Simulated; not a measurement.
The system is MnPt.

```
Pt Mn
1.0
     2.83000    0.00000    0.00000
     0.00000    2.83000    0.00000
     0.00000    0.00000    3.66000
Pt Mn
1 1
Direct
  0.50000 0.50000 0.50000
  0.00000 0.00000 0.00000
```

* Program: an electronic-structure code
* Task: relaxation of cell and atoms
* Functional: revPBE
* Dispersion: D4
* Potentials or basis: built-in PAW
* Cutoff: 420 eV (not typed: the program's choice for these potentials)
* k mesh: 9 × 9 × 7
* Occupations: fermi-dirac, width 0.05 eV
* Spin: collinear spin, ferromagnetic start
* Starting moments: [0.0, 4.0] μB

At the start: volume 14.66 Å³/atom.

Where does the relaxation end?

It ends after 7 steps and the volume is 14.73 Å³/atom (+0.5 %); space group P4/mmm (No. 123, to 0.05 Å); moment 4.43 μB per cell.

Step by step:
```tsv
step	energy change (eV)	largest force (eV/Å)	volume (Å³)
1	0.0000	0.0000	29.31
2	-0.0235	0.0000	29.21
3	-0.0297	0.0000	29.90
4	-0.0394	0.0000	29.43
5	-0.0395	0.0000	29.45
6	-0.0395	0.0000	29.46
7	-0.0396	0.0000	29.46
```

Final structure:
```
CELL_PARAMETERS angstrom
2.92984 0.00000 0.00000
0.00000 2.92984 0.00000
0.00000 0.00000 3.43192
ATOMIC_POSITIONS crystal
Pt 0.50000 0.50000 0.50000
Mn 0.00000 0.00000 0.00000
```

Caveat: the plane-wave basis is chosen anew once the cell has moved, so the energies of steps on either side of that aren't comparable; pairwise dispersion overbinds metals, which lowers pressure and volume; the PAW data sets come from PBE, with cores solved anew for the run's functional, which leaves a small shift of forces and pressure.

The revPBE+D4 cell relaxation behind this (2 atoms in its input) took 69 s on 2 threads of AMD EPYC (Zen 3), with a peak memory of 0.4 GiB. Launch command: `dft run input.yaml --threads 2 --pin off --max-ram 5632MiB --backend cpu --events-out ev --progress --plain --runs-dir out`. The host was shared, so the time is rough. The program was a development build.
